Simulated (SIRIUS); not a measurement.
# PtS (P4_2/mmc) in SIRIUS: reference runs

Reference runs on PtS: the cell as given, then over a range of volumes.

All numbers are computed with SIRIUS 7.12.0; they aren't measurements. Logs are shortened: lines on timing, memory, paths and dates and some standing lists are left out, and cuts for length are marked. The log counts tension as positive stress, the text compression.

## (1) Starting point

It takes space group P4_2/mmc (No. 131, tetragonal). Conventional cell: a = 3.494 Å, b = 3.494 Å, c = 6.116 Å, α = 90.00°, β = 90.00°, γ = 90.00°. Pt (site symmetry mmm) has 4 S at 2.32 Å as nearest neighbours. Around S (site symmetry -4m2) lie 4 Pt at 2.32 Å.

The cell comes from a database or a generator and needn't be the stable form of this composition.

## (2) Single point, PBEsol

sirius.json

```json
{
  "control": {
    "processing_unit": "cpu",
    "std_evp_solver_name": "lapack",
    "gen_evp_solver_name": "lapack",
    "verbosity": 2,
    "print_forces": true,
    "ortho_rf": true,
    "use_second_variation": true,
    "rmt_max": 3.0,
    "num_bands_to_print": 24,
    "save_wf": true
  },
  "parameters": {
    "electronic_structure_method": "full_potential_lapwlo",
    "xc_functionals": ["XC_GGA_X_PBE_SOL", "XC_GGA_C_PBE_SOL"],
    "core_relativity": "dirac",
    "valence_relativity": "iora",
    "num_fv_states": 59,
    "smearing": "fermi_dirac",
    "smearing_width": 0.0018374661,
    "pw_cutoff": 21,
    "gk_cutoff": 4.07,
    "lmax_apw": 11,
    "lmax_rho": 8,
    "lmax_pot": 8,
    "num_mag_dims": 0,
    "auto_rmt": 0,
    "ngridk": [8, 8, 5],
    "shiftk": [0, 0, 0],
    "num_dft_iter": 80,
    "energy_tol": 1e-07,
    "density_tol": 1e-05,
    "use_symmetry": true
  },
  "settings": {"tol_ne": 1e-10},
  "iterative_solver": {"type": "exact"},
  "mixer": {"type": "anderson", "beta": 0.5, "max_history": 8},
  "unit_cell": {
    "lattice_vectors": [[6.6035756227, 0.0, 0.0], [0.0, 6.6035756227, 0.0], [0.0, 0.0, 11.5581203498]],
    "atom_types": ["Pt", "S"],
    "atom_files": {"Pt": "Pt.json", "S": "S.json"},
    "atoms": {"Pt": [[0.0, 0.5, 0.0], [0.5, 0.0, 0.5]], "S": [[0.0, 0.0, 0.25], [0.0, 0.0, 0.75]]}
  }
}
```

Pt.json

```json
{
  "name": "platinum",
  "symbol": "Pt",
  "number": 78,
  "mass": 195.084,
  "rmin": 1e-06,
  "rmt": 2.26,
  "nrmt": 800,
  "rinf": 13.69,
  "core": "1s2s2p3s3p3d4s4p4d",
  "valence": [
    {"basis": [{"enu": 0.06, "dme": 0, "n": 0, "auto": 0}, {"enu": 0.06, "dme": 1, "n": 0, "auto": 0}]},
    {"l": 0, "n": 1, "basis": [{"enu": 0.16, "dme": 0, "n": 0, "auto": 0}]},
    {"l": 1, "n": 2, "basis": [{"enu": 0.16, "dme": 0, "n": 0, "auto": 0}]},
    {"l": 2, "n": 3, "basis": [{"enu": 0.16, "dme": 0, "n": 0, "auto": 0}]},
    {"l": 3, "n": 4, "basis": [{"enu": 0.16, "dme": 0, "n": 0, "auto": 0}]},
    {"l": 4, "n": 5, "basis": [{"enu": 0.16, "dme": 0, "n": 0, "auto": 0}]}
  ],
  "lo": [
    {"l": 0, "basis": [{"enu": 0.16, "dme": 0, "n": 0, "auto": 0}, {"enu": 0.16, "dme": 1, "n": 0, "auto": 0}]},
    {
      "l": 0,
      "basis": [{"enu": -3.3587, "dme": 0, "n": 5, "auto": 1}, {"enu": -3.3587, "dme": 1, "n": 5, "auto": 1}]
    },
    {
      "l": 0,
      "basis": [{"enu": -3.3587, "dme": 1, "n": 5, "auto": 1}, {"enu": 0.16, "dme": 0, "n": 0, "auto": 0}]
    },
    {"l": 0, "basis": [{"enu": 0.16, "dme": 0, "n": 0, "auto": 0}, {"enu": 3.2926, "dme": 0, "n": 0, "auto": 0}]},
    {"l": 1, "basis": [{"enu": 0.16, "dme": 0, "n": 0, "auto": 0}, {"enu": 0.16, "dme": 1, "n": 0, "auto": 0}]},
    {
      "l": 1,
      "basis": [{"enu": -1.6842, "dme": 0, "n": 5, "auto": 1}, {"enu": -1.6842, "dme": 1, "n": 5, "auto": 1}]
    },
    {
      "l": 1,
      "basis": [{"enu": -1.6842, "dme": 1, "n": 5, "auto": 1}, {"enu": 0.16, "dme": 0, "n": 0, "auto": 0}]
    },
    {"l": 1, "basis": [{"enu": 0.16, "dme": 0, "n": 0, "auto": 0}, {"enu": 3.7625, "dme": 0, "n": 0, "auto": 0}]},
    {"l": 2, "basis": [{"enu": 0.16, "dme": 0, "n": 0, "auto": 0}, {"enu": 0.16, "dme": 1, "n": 0, "auto": 0}]},
    {"l": 2, "basis": [{"enu": 0.16, "dme": 1, "n": 0, "auto": 0}, {"enu": 0.16, "dme": 2, "n": 0, "auto": 0}]},
    {"l": 2, "basis": [{"enu": 0.16, "dme": 0, "n": 0, "auto": 0}, {"enu": 3.2143, "dme": 0, "n": 0, "auto": 0}]},
    {"l": 3, "basis": [{"enu": 0.16, "dme": 0, "n": 0, "auto": 0}, {"enu": 0.16, "dme": 1, "n": 0, "auto": 0}]},
    {
      "l": 3,
      "basis": [{"enu": -2.2256, "dme": 0, "n": 4, "auto": 1}, {"enu": -2.2256, "dme": 1, "n": 4, "auto": 1}]
    },
    {
      "l": 3,
      "basis": [{"enu": -2.2256, "dme": 1, "n": 4, "auto": 1}, {"enu": 0.16, "dme": 0, "n": 0, "auto": 0}]
    },
    {"l": 3, "basis": [{"enu": 0.16, "dme": 0, "n": 0, "auto": 0}, {"enu": 4.7023, "dme": 0, "n": 0, "auto": 0}]},
    {"l": 4, "basis": [{"enu": 0.16, "dme": 0, "n": 0, "auto": 0}, {"enu": 0.16, "dme": 1, "n": 0, "auto": 0}]},
    {"l": 4, "basis": [{"enu": 0.16, "dme": 0, "n": 0, "auto": 0}, {"enu": 3.9191, "dme": 0, "n": 0, "auto": 0}]}
  ],
  "free_atom": [... radial grid and density of the free atom, the start of the SCF ...]
}
```

S.json

```json
{
  "name": "sulphur",
  "symbol": "S",
  "number": 16,
  "mass": 32.065,
  "rmin": 1e-06,
  "rmt": 1.96,
  "nrmt": 800,
  "rinf": 13.52,
  "core": "1s",
  "valence": [
    {"basis": [{"enu": 0.06, "dme": 0, "n": 0, "auto": 0}, {"enu": 0.06, "dme": 1, "n": 0, "auto": 0}]},
    {"l": 0, "n": 1, "basis": [{"enu": 0.0234, "dme": 0, "n": 0, "auto": 0}]},
    {"l": 1, "n": 2, "basis": [{"enu": 0.16, "dme": 0, "n": 0, "auto": 0}]},
    {"l": 2, "n": 3, "basis": [{"enu": 0.16, "dme": 0, "n": 0, "auto": 0}]},
    {"l": 3, "n": 4, "basis": [{"enu": 0.16, "dme": 0, "n": 0, "auto": 0}]}
  ],
  "lo": [
    {
      "l": 0,
      "basis": [{"enu": 0.0234, "dme": 0, "n": 0, "auto": 0}, {"enu": 0.0234, "dme": 1, "n": 0, "auto": 0}]
    },
    {
      "l": 0,
      "basis": [{"enu": 0.0234, "dme": 1, "n": 0, "auto": 0}, {"enu": 0.0234, "dme": 2, "n": 0, "auto": 0}]
    },
    {
      "l": 0,
      "basis": [{"enu": -7.3163, "dme": 0, "n": 2, "auto": 1}, {"enu": -7.3163, "dme": 1, "n": 2, "auto": 1}]
    },
    {
      "l": 0,
      "basis": [{"enu": 0.0234, "dme": 0, "n": 0, "auto": 0}, {"enu": 3.1471, "dme": 0, "n": 0, "auto": 0}]
    },
    {"l": 1, "basis": [{"enu": 0.16, "dme": 0, "n": 0, "auto": 0}, {"enu": 0.16, "dme": 1, "n": 0, "auto": 0}]},
    {
      "l": 1,
      "basis": [{"enu": -5.3282, "dme": 0, "n": 2, "auto": 1}, {"enu": -5.3282, "dme": 1, "n": 2, "auto": 1}]
    },
    {
      "l": 1,
      "basis": [{"enu": -5.3282, "dme": 1, "n": 2, "auto": 1}, {"enu": 0.16, "dme": 0, "n": 0, "auto": 0}]
    },
    {"l": 1, "basis": [{"enu": 0.16, "dme": 0, "n": 0, "auto": 0}, {"enu": 4.9497, "dme": 0, "n": 0, "auto": 0}]},
    {"l": 2, "basis": [{"enu": 0.16, "dme": 0, "n": 0, "auto": 0}, {"enu": 0.16, "dme": 1, "n": 0, "auto": 0}]},
    {"l": 2, "basis": [{"enu": 0.16, "dme": 1, "n": 0, "auto": 0}, {"enu": 0.16, "dme": 2, "n": 0, "auto": 0}]},
    {"l": 2, "basis": [{"enu": 0.16, "dme": 0, "n": 0, "auto": 0}, {"enu": 4.2208, "dme": 0, "n": 0, "auto": 0}]},
    {"l": 3, "basis": [{"enu": 0.16, "dme": 0, "n": 0, "auto": 0}, {"enu": 0.16, "dme": 1, "n": 0, "auto": 0}]}
  ],
  "free_atom": [... radial grid and density of the free atom, the start of the SCF ...]
}
```

sirius_start.json

```json
{
  "control": {
    "processing_unit": "cpu",
    "std_evp_solver_name": "lapack",
    "gen_evp_solver_name": "lapack",
    "verbosity": 1,
    "print_forces": false,
    "ortho_rf": true,
    "use_second_variation": true,
    "rmt_max": 3.0,
    "num_bands_to_print": 24,
    "save_wf": false
  },
  "parameters": {
    "electronic_structure_method": "full_potential_lapwlo",
    "xc_functionals": ["XC_LDA_X", "XC_LDA_C_PW"],
    "core_relativity": "dirac",
    "valence_relativity": "iora",
    "num_fv_states": 59,
    "smearing": "fermi_dirac",
    "smearing_width": 0.0055123983,
    "pw_cutoff": 21,
    "gk_cutoff": 3.26,
    "lmax_apw": 11,
    "lmax_rho": 8,
    "lmax_pot": 8,
    "num_mag_dims": 0,
    "auto_rmt": 0,
    "ngridk": [3, 3, 2],
    "shiftk": [0, 0, 0],
    "num_dft_iter": 30,
    "energy_tol": 0.01,
    "density_tol": 0.05,
    "use_symmetry": true
  },
  "settings": {"tol_ne": 1e-10},
  "iterative_solver": {"type": "exact"},
  "mixer": {"type": "anderson", "beta": 0.5, "max_history": 8},
  "unit_cell": {
    "lattice_vectors": [[6.6035756227, 0.0, 0.0], [0.0, 6.6035756227, 0.0], [0.0, 0.0, 11.5581203498]],
    "atom_types": ["Pt", "S"],
    "atom_files": {"Pt": "Pt.json", "S": "S.json"},
    "atoms": {"Pt": [[0.0, 0.5, 0.0], [0.5, 0.0, 0.5]], "S": [[0.0, 0.0, 0.25], [0.0, 0.0, 0.75]]}
  }
}
```

Potentials or basis: all-electron FP-LAPW, apw+lo standard.

The run is started by

```sh
$ OMP_NUM_THREADS=2 sirius.scf --input=sirius_start.json --output=start.json
$ OMP_NUM_THREADS=2 sirius.scf --input=sirius.json --output=output.json --task=1
```

The log of the run:

```text
[info] SIRIUS version : 7.12.0
[info] number of MPI ranks           : 1
[info] MPI grid                      : 1 1
[info] maximum number of OMP threads : 2
[fft] FFT context for density and potential
[fft] =====================================
[fft]   plane wave cutoff                     : 21
[fft]   grid size                             : 48 48 80   total : 184320
[fft]   grid limits                           : -23 24   -23 24   -39 40
[fft]   number of G-vectors within the cutoff : 78817
[fft]   number of G-shells                    : 5618
[fft] FFT context for coarse grid
[fft] =====================================
[fft]   plane wave cutoff                     : 8.14
[fft]   grid size                             : 20 20 32   total : 12800
[fft]   grid limits                           : -9 10   -9 10   -15 16
[fft]   number of G-vectors within the cutoff : 4605
[fft]   number of G-shells                    : 398
[unit cell] lattice vectors
[unit cell]   a1 :       6.6035756227      0.0000000000      0.0000000000
[unit cell]   a2 :       0.0000000000      6.6035756227      0.0000000000
[unit cell]   a3 :       0.0000000000      0.0000000000     11.5581203498
[unit cell] reciprocal lattice vectors
[unit cell]   b1 :       0.9514822978      0.0000000000      0.0000000000
[unit cell]   b2 :       0.0000000000      0.9514822978      0.0000000000
[unit cell]   b3 :       0.0000000000      0.0000000000      0.5436165325
[unit cell] unit cell volume :       504.01739291 [a.u.^3]
[unit cell] 1/sqrt(omega)    :         0.04454277
[unit cell] MT volume        :       159.78317841 (31.70%)
[unit cell] IT volume        :       344.23421450 (68.30%)
[unit cell] number of atom types : 2
[unit cell] type id : 0 symbol : Pt mt_radius :   2.260000 num_atoms : 2
[unit cell] type id : 1 symbol :  S mt_radius :   1.960000 num_atoms : 2
[unit cell] total number of atoms : 4
[unit cell] number of symmetry classes : 2
[unit cell] atom id  type id  class id             position                      vector_field
[... 417 lines left out ...]
[generate_core_charge_density]   n,l,k : 3 0 1  energy :        -118.23417365
[generate_core_charge_density]   n,l,k : 3 1 1  energy :        -108.81345902
[generate_core_charge_density]   n,l,k : 3 1 2  energy :         -94.85112352
[generate_core_charge_density]   n,l,k : 3 2 2  energy :         -79.17700101
[generate_core_charge_density]   n,l,k : 3 2 3  energy :         -76.16698317
[generate_core_charge_density]   n,l,k : 4 0 1  energy :         -25.08772197
[generate_core_charge_density]   n,l,k : 4 1 1  energy :         -21.09372638
[... 32 lines left out ...]
[find] valence_eval_sum               :    -183.20879618
[find] core_eval_sum                  :  -22930.16701775
[find] kinetic energy                 :   42998.96664834
[find] enuc                           :  -47365.39637132
[find] <rho|V^{XC}>                   :    -992.93474031
[find] <rho|E^{XC}>                   :    -754.21490062
[find] <mag|B^{XC}>                   :       0.00000000
[find] <rho|V^{H}>                    :  -65119.40772196
[find] smearing (-TS)                 :      -0.00000577
[find] SCF correction                 :       0.00000624
[find] Total energy                   :  -37680.34847834 (Ha),  -75360.69695667 (Ry)
[find] Free energy (E-TS)             :  -37680.34848411 (Ha),  -75360.69696822 (Ry)
[find] band gap (eV)                  :       0.44017327
[find] Efermi                         :       0.28826898
[find] iteration : 8, RMS (target) : 7.6843e-06 (1.0000e-05) , energy difference (target) : -4.4340e-08 (1.0000e-07)
[find] converged after 9 SCF iterations!
[find] Charges and magnetic moments
[find] --------------------------------------------------------------------------------
[find] atom      charge    core leakage
[find] --------------------------------------------------------------------------------
[find]    0   75.683140    6.967948e-07
[find]    1   75.683140    6.967948e-07
[find]    2   13.805288    0.000000e+00
[find]    3   13.805288    0.000000e+00
[find] total core leakage    : 1.39358954e-06
[find] interstitial charge   : 9.023137
[find] total charge          : 187.999993
[find] Energy
[find] --------------------------------------------------------------------------------
[find] valence_eval_sum               :    -183.20879618
[find] core_eval_sum                  :  -22930.16701775
[find] kinetic energy                 :   42998.96664834
[find] enuc                           :  -47365.39637132
[find] <rho|V^{XC}>                   :    -992.93474031
[find] <rho|E^{XC}>                   :    -754.21490062
[find] <mag|B^{XC}>                   :       0.00000000
[find] <rho|V^{H}>                    :  -65119.40772196
[find] smearing (-TS)                 :      -0.00000577
[find] SCF correction                 :       0.00000624
[find] Total energy                   :  -37680.34847834 (Ha),  -75360.69695667 (Ry)
[find] Free energy (E-TS)             :  -37680.34848411 (Ha),  -75360.69696822 (Ry)
[find] band gap (eV)                  :       0.44017327
[find] Efermi                         :       0.28826898
[ground_state]
[ground_state] ==== total Forces in Ha/bohr =====
[ground_state] atom:    0, force:       0.0000000      0.0000000      0.0000000
[ground_state] atom:    1, force:       0.0000000      0.0000000      0.0000000
[ground_state] atom:    2, force:       0.0000000     -0.0000000     -0.0000000
[ground_state] atom:    3, force:      -0.0000000     -0.0000000      0.0000000
[ground_state] ==== contribution from density =====
[ground_state] atom:    0, force:       0.0000000      0.0000000      0.0000000
[ground_state] atom:    1, force:       0.0000000      0.0000000      0.0000000
[ground_state] atom:    2, force:       0.0000000      0.0000000      0.0000000
[ground_state] atom:    3, force:      -0.0000000      0.0000000      0.0000000
[ground_state] ==== contribution from Hartree potential =====
[ground_state] atom:    0, force:       0.0000000      0.0000000      0.0000000
[ground_state] atom:    1, force:       0.0000000      0.0000000      0.0000000
[ground_state] atom:    2, force:       0.0000000     -0.0000000     -0.0000000
[ground_state] atom:    3, force:      -0.0000000      0.0000000      0.0000000
[ground_state] ==== contribution from IBS =====
[ground_state] atom:    0, force:       0.0000000      0.0000000      0.0000000
[ground_state] atom:    1, force:       0.0000000      0.0000000      0.0000000
[ground_state] atom:    2, force:       0.0000000     -0.0000000     -0.0000000
[ground_state] atom:    3, force:       0.0000000     -0.0000000      0.0000000
```

Wall time 4.8 min (2 threads of Arm Neoverse V2, shared host); peak memory 1.1 GiB.

Results:

* Free energy: -1025334.5165 eV
* Band gap on the k mesh: 0.44 eV, direct
* All electrons inside the program's atomic spheres: Pt 75.68; S 13.81 (radii Pt 2.26, S 1.96 bohr)

Levels at points of the mesh, in eV from the valence-band top:
```
           k point  band 43  band 44  band 45  band 46  band 47  band 48  band 49  band 50
(0.00, 0.00, 0.00)    -2.10    -1.88    -1.80    -1.42     3.46     3.46     3.57     5.13
(0.50, 0.00, 0.00)    -2.08    -0.92    -0.43    -0.31     1.31     2.66     2.80     4.93
(0.50, 0.50, 0.00)    -2.28    -1.87     0.00     0.00     0.44     1.26     4.26     5.81
```

Caveat: spin-orbit coupling is left out, which moves the levels of the heavy elements; an odd mesh through Γ misses points on the zone boundary, where band edges often lie.

[end of part 1 of 4]
